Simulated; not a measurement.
**Na$_{2}$Te: the gap against volume**

Na$_{2}$Te, Fm-3m, a = 7.246 Å. The structure is a COD entry; whether it is the stable form wasn't checked. The program: PBEsol, PAW, 420 eV, Γ-centred 6×6×6 mesh on 3 atoms, Gaussian smearing 0.02 eV; no spin polarisation. Symmetry fixes shape and atoms, so the cell is only scaled; x = ln(V/V0) with V0 = 31.698 Å³/atom. The gap is read at the mesh points alone.

```tsv
x	gap y (eV)
-0.1278	2.375
-0.0943	2.276
-0.0619	2.185
-0.0305	2.100
0.0000	2.020
0.0296	1.946
0.0583	?
0.0953	1.790
```

Q: Fit a straight line to the other rows, give the volume deformation potential of the gap and its pressure coefficient, and predict the missing gap. B0 = 20.2 GPa.

A: Means x = -0.02709, y = 2.0989; Σ(Δx)² = 0.03481, ΣΔxΔy = -0.09132; the slope is their ratio. y = 2.0278 − 2.6234 x. The slope is the deformation potential a = dE_g/d ln V = -2.62 eV, and dE_g/dP = −a/B0 = 130 meV/GPa. At x = 0.0583 the fit asked for gives 1.875 eV. The run gave 1.876 eV, so the fit is 0.001 eV too low, within the rms miss on the fitted rows (0.008 eV).

Spin-orbit coupling is left out, which matters for the bands of heavy elements. Semilocal functionals give gaps under the measured ones; changes of the gap mostly carry over better.

Wall times with 3 atoms in the input, where recorded: PBEsol single point (7 runs), 1.9 to 3.1 s each; PBEsol cell relaxation, 10 s. They ran on one thread of Arm Neoverse V1. Launch command: `dft run input.yaml --threads 1 --pin off --max-ram 2560MiB --backend cpu --events-out ev --progress --plain --runs-dir out`. This isn't a like-for-like benchmark. The hosts were shared, and the program was a development build.
